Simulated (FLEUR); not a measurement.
# BiTeBr (P3m1) in FLEUR: band structure with PBEsol

Aim: the band structure of BiTeBr with PBEsol.

All numbers are computed with FLEUR MaX-R8.1 (later development tree); they aren't measurements. Logs are shortened: lines on timing, memory, paths and dates and some standing lists are left out, and cuts for length are marked.

**Experimental background.**

“Strongly spin-orbit coupled two-dimensional electron gas emerging near the surface of polar semiconductors”, 2012, arxiv:1212.1552 quotes, for a bulk crystal of BiTeBr: band gap 0.6 eV (optical).

The results are compared with them further down.

## 1. The crystal as given

The structure is trigonal, space group P3m1 (No. 156). The conventional cell has a = 4.310 Å, b = 4.310 Å, c = 6.808 Å, α = 90.00°, β = 90.00°, γ = 120.00°. Bi (site symmetry 3m) has 3 Te at 3.03 Å and 3 Br at 3.11 Å as nearest neighbours. Around Te (site symmetry 3m) lie 3 Bi at 3.03 Å. Br (site symmetry 3m) is surrounded by 3 Bi at 3.11 Å.

The cell is a database's computed one.

## 2. Band structure, PBEsol

Input file inp.xml:

```xml
<?xml version="1.0" encoding="UTF-8" standalone="no"?>
<fleurInput fleurInputVersion="0.39">
   <comment>
      BiTeBr                                                                                              
   </comment>
   <calculationSetup>
      <cutoffs Kmax="4.1" Gmax="12.7" GmaxXC="12.7" numbands="0"/>
      <scfLoop itmax="60" minDistance="0.00001" maxIterBroyd="15" imix="Anderson" alpha="0.05" precondParam="0.0" spinf="2.0" sdNocoIR="T"/>
      <coreElectrons ctail="T" frcor="F" kcrel="0" coretail_lmax="0"/>
      <xcFunctional name="PBEs" relativisticCorrections="F"/>
      <magnetism jspins="1"/>
      <soc l_soc="F" theta="0.0" phi="0.0" spav="F"/>
      <expertModes spex="0" secvar="F"/>
      <geometryOptimization l_f="F" forcealpha="1.0" forcemix="BFGS" epsdisp="0.00001" epsforce="0.00001"/>
      <ldaU l_linMix="F" mixParam="0.05" spinf="1.0"/>
   </calculationSetup>
   <cell>
      <bzIntegration valenceElectrons="60.0" mode="hist" fermiSmearingEnergy="0.00183747">
         <kPointListSelection listName="default-1"/>
         <!-- k-points included here -->
         <xi:include xmlns:xi="http://www.w3.org/2001/XInclude" href="kpts.xml"> </xi:include>
      </bzIntegration>
      <!-- symmetry operations included here -->
      <xi:include xmlns:xi="http://www.w3.org/2001/XInclude" href="sym.xml"> </xi:include>
      <bulkLattice scale="1.0">
         <bravaisMatrix>
[... 52 lines left out ...]
         <lo type="SCLO" l="0" n="4" eDeriv="2"/>
         <lo type="SCLO" l="1" n="4" eDeriv="2"/>
         <lo type="SCLO" l="3" n="4" eDeriv="2"/>
      </species>
   </atomSpecies>
   <atomGroups>
      <atomGroup species="Bismuth (Bi)">
         <relPos label="                   1">.0000000000 .0000000000 .0061479500</relPos>
         <force calculate="T" relaxXYZ="TTT"/>
      </atomGroup>
      <atomGroup species="Tellurium (Te)">
         <relPos label="                   2">1.000/3.000 -1.000/3.000 .2609319900</relPos>
         <force calculate="T" relaxXYZ="TTT"/>
      </atomGroup>
      <atomGroup species="Bromine (Br)">
         <relPos label="                   3">-1.000/3.000 1.000/3.000 -.2670799400</relPos>
         <force calculate="T" relaxXYZ="TTT"/>
      </atomGroup>
   </atomGroups>
   <output dos="F" band="F" slice="F">
      <checks vchk="F" cdinf="F"/>
      <bandDOS minEnergy="-.5*Htr" maxEnergy="0.5*Htr" sigma="0.015" storeEVData="T"/>
      <vacuumDOS vacdos="F" integ="F" star="F" nstars="0" locx1="0.0" locy1="0.0" locx2="0.0" locy2="0.0" nstm="0" tworkf="0.0"/>
      <unfoldingBand unfoldBand="F" supercellX="1" supercellY="1" supercellZ="1"/>
      <plotting iplot="0" polar="F">
         <plot TwoD="T" vec1="  1.0  0.0  0.0" vec2="  0.0  1.0  0.0" vec3="  0.0  0.0  1.0" zero="  0.0  0.0  0.0" file="plot"/>
      </plotting>
      <chargeDensitySlicing numkpt="0" minEigenval="0.0" maxEigenval="0.0" nnne="0" pallst="F"/>
      <specialOutput eonly="F"/>
      <moessbauerParams electricFieldGradient="T" isomerShift="T" coreHyperfine="T" valenceHyperfine="T"/>
      <magneticCircularDichroism mcd="F" energyLo="-10.0" energyUp="0.0"/>
   </output>
  <!-- We include the file relax.xml here to enable relaxations (see documentation) -->
  <xi:include xmlns:xi="http://www.w3.org/2001/XInclude" href="relax.xml"> <xi:fallback/> </xi:include>
</fleurInput>
```

Input file crystal.txt:

```
BiTeBr
&input cartesian=F /
4.3096251506  0.0000000000  0.0000000000
-2.1548125753  3.7322448612  0.0000000000
0.0000000000  0.0000000000  6.8077732200
1.8897261246
1.0 1.0 1.0

3
83 0.0000000000  0.0000000000  0.0061479500
52 0.3333333333  0.6666666667  0.2609319900
35 0.6666666667  0.3333333333  0.7329200600

&kpt div1=7 div2=7 div3=4 gamma=T /
```

Input file inp.xml (bands):

```
<?xml version="1.0" encoding="UTF-8" standalone="no"?>
<fleurInput fleurInputVersion="0.39">
   <comment>
      BiTeBr                                                                                              
   </comment>
   <calculationSetup>
      <cutoffs Kmax="4.1" Gmax="12.7" GmaxXC="12.7" numbands="0"/>
      <scfLoop itmax="60" minDistance="0.00001" maxIterBroyd="15" imix="Anderson" alpha="0.05" precondParam="0.0" spinf="2.0" sdNocoIR="T"/>
      <coreElectrons ctail="T" frcor="F" kcrel="0" coretail_lmax="0"/>
      <xcFunctional name="PBEs" relativisticCorrections="F"/>
      <magnetism jspins="1"/>
      <soc l_soc="F" theta="0.0" phi="0.0" spav="F"/>
      <expertModes spex="0" secvar="F"/>
      <geometryOptimization l_f="F" forcealpha="1.0" forcemix="BFGS" epsdisp="0.00001" epsforce="0.00001"/>
      <ldaU l_linMix="F" mixParam="0.05" spinf="1.0"/>
   </calculationSetup>
   <cell>
      <bzIntegration valenceElectrons="60.0" mode="hist" fermiSmearingEnergy="0.00183747">
         <kPointListSelection listName="path-1"/>
         <!-- k-points included here -->
         <xi:include xmlns:xi="http://www.w3.org/2001/XInclude" href="kpts.xml"> </xi:include>
      </bzIntegration>
      <!-- symmetry operations included here -->
      <xi:include xmlns:xi="http://www.w3.org/2001/XInclude" href="sym.xml"> </xi:include>
      <bulkLattice scale="1.0">
         <bravaisMatrix>
[... 53 lines left out ...]
         <lo type="SCLO" l="1" n="4" eDeriv="2"/>
         <lo type="SCLO" l="3" n="4" eDeriv="2"/>
      </species>
   </atomSpecies>
   <atomGroups>
      <atomGroup species="Bismuth (Bi)">
         <relPos label="                   1">.0000000000 .0000000000 .0061479500</relPos>
         <force calculate="T" relaxXYZ="TTT"/>
      </atomGroup>
      <atomGroup species="Tellurium (Te)">
         <relPos label="                   2">1.000/3.000 -1.000/3.000 .2609319900</relPos>
         <force calculate="T" relaxXYZ="TTT"/>
      </atomGroup>
      <atomGroup species="Bromine (Br)">
         <relPos label="                   3">-1.000/3.000 1.000/3.000 -.2670799400</relPos>
         <force calculate="T" relaxXYZ="TTT"/>
      </atomGroup>
   </atomGroups>
   <output dos="F" band="T" slice="F">
      <checks vchk="F" cdinf="F"/>
      <bandDOS minEnergy="-.5*Htr" maxEnergy="0.5*Htr" sigma="0.015" storeEVData="T"/>
      <vacuumDOS vacdos="F" integ="F" star="F" nstars="0" locx1="0.0" locy1="0.0" locx2="0.0" locy2="0.0" nstm="0" tworkf="0.0"/>
      <unfoldingBand unfoldBand="F" supercellX="1" supercellY="1" supercellZ="1"/>
      <plotting iplot="0" polar="F">
         <plot TwoD="T" vec1="  1.0  0.0  0.0" vec2="  0.0  1.0  0.0" vec3="  0.0  0.0  1.0" zero="  0.0  0.0  0.0" file="plot"/>
      </plotting>
      <chargeDensitySlicing numkpt="0" minEigenval="0.0" maxEigenval="0.0" nnne="0" pallst="F"/>
      <specialOutput eonly="F"/>
      <moessbauerParams electricFieldGradient="T" isomerShift="T" coreHyperfine="T" valenceHyperfine="T"/>
      <magneticCircularDichroism mcd="F" energyLo="-10.0" energyUp="0.0"/>
   </output>
  <!-- We include the file relax.xml here to enable relaxations (see documentation) -->
  <xi:include xmlns:xi="http://www.w3.org/2001/XInclude" href="relax.xml"> <xi:fallback/> </xi:include>
</fleurInput>
```

Potentials or basis: all-electron, FLAPW.

Run with:

```sh
inpgen -f crystal.txt -profile fastHighL
# inp.xml edited to the form shown
mpirun -n 4 fleur_MPI -pe_per_kpt 1
mpirun -n 4 fleur_MPI -pe_per_kpt 1   # second run, on inp.xml (bands)
```

The program printed:

```text
Welcome to FLEUR        (www.flapw.de)
      MaX-Release 8.1          (www.max-centre.eu)

 ========== k-point set info ==========
 Selected k-point list: default-1
 k-point list type: mesh
 7 x 7 x 4
 Number of k points: 28

 ------------Calculation Setup---------------------------
 Number of MPI-tasks      :            4
 Number of PE/node        :            4
 Number of OMP-threads    :            1
 Using exactly            1  PE per kpt
 Using exactly            1  PE per kpt
 Using exactly            1  PE per kpt
 Using exactly            1  PE per kpt
 k-points in parallel     :            4
 pe's per k-point         :            1
 No of k-point loops      :            7
 Eigenvalue solver        :       lapack
 Number of basis functions:         1006
 Approximate size of matrices (H+S) per k-point:         0.030 GB
 --------------------------------------------------------
 Iteration:     1   Distance:       7.80107574 me/bohr^3
 Iteration:     2   Distance:       7.25826341 me/bohr^3
 Iteration:     3   Distance:       3.52697349 me/bohr^3
 Iteration:     4   Distance:       1.74961423 me/bohr^3
 Iteration:     5   Distance:       1.06770712 me/bohr^3
 Iteration:     6   Distance:       0.44681804 me/bohr^3
 Iteration:     7   Distance:       0.28864576 me/bohr^3
 Iteration:     8   Distance:       0.15510458 me/bohr^3
 Iteration:     9   Distance:       0.03929769 me/bohr^3
 Iteration:    10   Distance:       0.03366298 me/bohr^3
 Iteration:    11   Distance:       0.00486950 me/bohr^3
 Iteration:    12   Distance:       0.00134282 me/bohr^3
 Iteration:    13   Distance:       0.00100168 me/bohr^3
 Iteration:    14   Distance:       0.00025920 me/bohr^3
 Iteration:    15   Distance:       0.00005954 me/bohr^3
 Iteration:    16   Distance:       0.00005342 me/bohr^3
 Iteration:    17   Distance:       0.00003665 me/bohr^3
 Iteration:    18   Distance:       0.00001088 me/bohr^3
 Iteration:    19   Distance:       0.00000334 me/bohr^3

 ********************************************************************
 Run finished successfully
 Stop message:
   all done
 ********************************************************************
```

Wall time 2.4 min (4 MPI ranks of Arm Neoverse V2, shared host).

Results:

```yaml
Free_energy: -842854.7139 eV
Band_gap_on_the_k_mesh: 1.22 eV, direct
Band_gap_along_the_path: 1.17 eV, indirect (least direct gap 1.22 eV)
Valence_electrons_inside_the_program's_atomic_spheres: Bi 18.69; Te 19.65; Br 16.05 (radii Bi 2.66, Te 2.51, Br 2.66 bohr)
```

Levels at the corners of the path, in eV from the valence-band top:
```tsv
point	band 27	band 28	band 29	band 30	band 31	band 32	band 33	band 34
Γ	-1.77	-0.75	-0.56	-0.56	1.56	2.41	2.41	6.18
M	-2.71	-1.95	-0.93	-0.61	1.94	3.04	3.97	4.78
K	-3.13	-2.05	-1.66	-1.06	3.28	3.94	3.97	6.44
Γ	-1.77	-0.75	-0.56	-0.56	1.56	2.41	2.41	6.18
A	-1.79	-0.47	-0.47	-0.05	1.17	2.23	2.23	6.19
L	-2.56	-1.50	-1.24	-1.08	2.55	2.88	3.46	5.49
H	-3.42	-1.22	-0.82	-0.48	2.24	3.11	3.51	7.09
A	-1.79	-0.47	-0.47	-0.05	1.17	2.23	2.23	6.19
L	-2.56	-1.50	-1.24	-1.08	2.55	2.88	3.46	5.49
M	-2.71	-1.95	-0.93	-0.61	1.94	3.04	3.97	4.78
K	-3.13	-2.05	-1.66	-1.06	3.28	3.94	3.97	6.44
H	-3.42	-1.22	-0.82	-0.48	2.24	3.11	3.51	7.09
```

Core levels (eV from the Fermi level):
```
atom                                                                                                                                                                                                                                                     levels
1 Bi  1s1/2 -90489.1, 2s1/2 -16240.8, 2p1/2 -15602.8, 2p3/2 -13283.8, 3s1/2 -3916.5, 3p1/2 -3628.6, 3p3/2 -3109.4, 4s1/2 -895.4, 3d3/2 -2638.1, 3d5/2 -2528.0, 4p1/2 -770.3, 4p3/2 -642.2, 5s1/2 -152.9, 4d3/2 -438.9, 4d5/2 -415.0, 4f5/2 -151.1, 4f7/2 -145.6
2 Te                                                                                                            1s1/2 -31585.9, 2s1/2 -4837.8, 2p1/2 -4532.9, 2p3/2 -4258.6, 3s1/2 -958.0, 3p1/2 -832.6, 3p3/2 -781.5, 4s1/2 -158.3, 3d3/2 -560.2, 3d5/2 -549.5
3 Br                                                                                                                                                      1s1/2 -13296.8, 2s1/2 -1724.4, 2p1/2 -1552.5, 2p3/2 -1505.1, 3s1/2 -230.9, 3p1/2 -171.1, 3p3/2 -164.3
```

Caveat: spin-orbit coupling is left out, which as a rule narrows the gap of such compounds by several tenths of an eV.

## 3. Against experiment

Step 2. Against the measured gap of BiTeBr, 0.6 eV (optical; quoted in “Strongly spin-orbit coupled two-dimensional electron gas emerging near the surface of polar semiconductors”, 2012, arxiv:1212.1552), the calculated 1.17 eV is off by +0.57 eV. Spin-orbit coupling on Bi, Br, Te is left out. The value is that of PBEsol, without temperature or zero-point motion. The cell is a database's relaxed one, not the measured one, which moves gaps too.
